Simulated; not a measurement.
## All-electron card of CaI₂

```xyz
3
Lattice="4.5290 0.0000 0.0000 -2.2645 3.9222 0.0000 0.0000 0.0000 7.2098" Properties=species:S:1:pos:R:3 pbc="T T T"
Ca    0.0000    0.0000    0.0000
I     0.0000    2.6148    1.7614
I     2.2645    1.3074    5.4485
```

Atoms are numbered in the order listed.

The cell is the one relaxed in the Materials Project (mp-30031), not relaxed further here; entries there can be hypothetical.

Spin–orbit coupling is left out, though it moves levels of the heavy atoms by tenths of an eV or more.

Methods: DFT, r2SCAN, all-electron LAPW, scalar-relativistic; DFT, r2SCAN, PAW with the program's default frozen-core files, scalar-relativistic; DFT, r2SCAN, all-electron PAW with datasets made for the crystal, scalar-relativistic.

For LAPW: a Γ-centred 6×6×4 k mesh, Fermi–Dirac smearing of 0.01 eV, basis error target 1 meV/atom, no spin polarisation. PAW takes a cutoff of 500 eV at this cell (files made with PBE, cores remade for this functional). The crystal-made all-electron datasets (AE datasets) take a cutoff of 260 eV at this cell. The runs share mesh, smearing and spin set-up. Values come from LAPW unless marked.

No spin–orbit coupling: at heavy atoms the gradients can be off by tens of per cent for that reason.

```json
{
 "Bader charges (from the PAW run)": "Ca1 +1.53, I2 -0.77 e",
 "Field gradients Vzz (crystal-made datasets)": "Ca1 0.29 (η = 0.00), I2 -2.60 (η = 0.00) in 10²¹ V/m²",
 "Löwdin charges (with 0.28 e of the cell spilling out of the atomic basis, so their sizes and signs hang on that basis)": "Ca1 1.54, I2 -0.63 e",
 "Largest force": "0.021 eV/Å on I2",
 "Band gap": "4.13 eV, indirect from Γ to M (0.5, 0, 0)",
 "Pressure at this cell": "-0.09 GPa",
 "Volume per atom": "288.1 bohr³"
}
```

Stress xx, yy, zz (compression positive): what does the calculation give?

-0.12, -0.12, -0.04 GPa.

Predict this quantity. Smallest direct gap on the path.

4.77 eV.

Time and hardware: 3 timed runs behind this (inputs of 3 atoms) took 30 to 56 s of wall time each, on one thread (processor not recorded). Launch command: `dft run input.yaml --threads 1 --pin off --max-ram 3072MiB --backend cpu --events-out ev --progress --plain --runs-dir out`. The program was a development build.
